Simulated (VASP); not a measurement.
The system is SrMg2Sb2.

```
Sr Mg Sb
1.0
     4.70000    0.00000    0.00000
    -2.35000    4.07032    0.00000
     0.00000    0.00000    7.83000
Sr Mg Sb
1 2 2
Direct
  0.00000 0.00000 0.00000
  0.33333 0.66667 0.62860
  0.66667 0.33333 0.37140
  0.33333 0.66667 0.25710
  0.66667 0.33333 0.74290
```

Base run:

* Program: VASP 6.6.1
* Functional: PBE
* Potentials or basis: VASP PAW PBE potentials, release 64 (Sr_sv, Mg, Sb)
* Cutoff: 520 eV
* k mesh: 6 × 6 × 2
* Occupations: gaussian, width 0.1 eV
* Spin: no spin polarisation

Its results: band gap on the k mesh 0.96 eV, indirect (least direct gap 1.60 eV); pressure 1.2 GPa; largest force 0.070 eV/Å.

Q: The run is repeated on the same cell with these changes: k mesh from 6 × 6 × 2 to 3 × 3 × 1; further incar settings from ALGO = Normal; EDIFF = 1e-07; NBANDS = 20 to ALGO = Fast; EDIFF = 1e-07; NBANDS = 20. What comes out?

A: Band gap on the k mesh 1.20 eV, indirect (least direct gap 1.57 eV); pressure 1.3 GPa; largest force 0.118 eV/Å.

Caveats: some runs use coarse meshes; spin-orbit coupling is left out, which moves the levels of the heavy elements; an odd mesh through Γ misses points on the zone boundary, where band edges often lie (some runs).

Of two timed runs behind this (PBE single point; inputs of 5 atoms), the shorter needed 18 s of wall time and the longer 32 s, on one MPI rank of AMD EPYC 9R45 (Zen 5). Launch command: `mpirun -np 1 vasp_std > vasp.out`. The hosts were shared with other jobs.
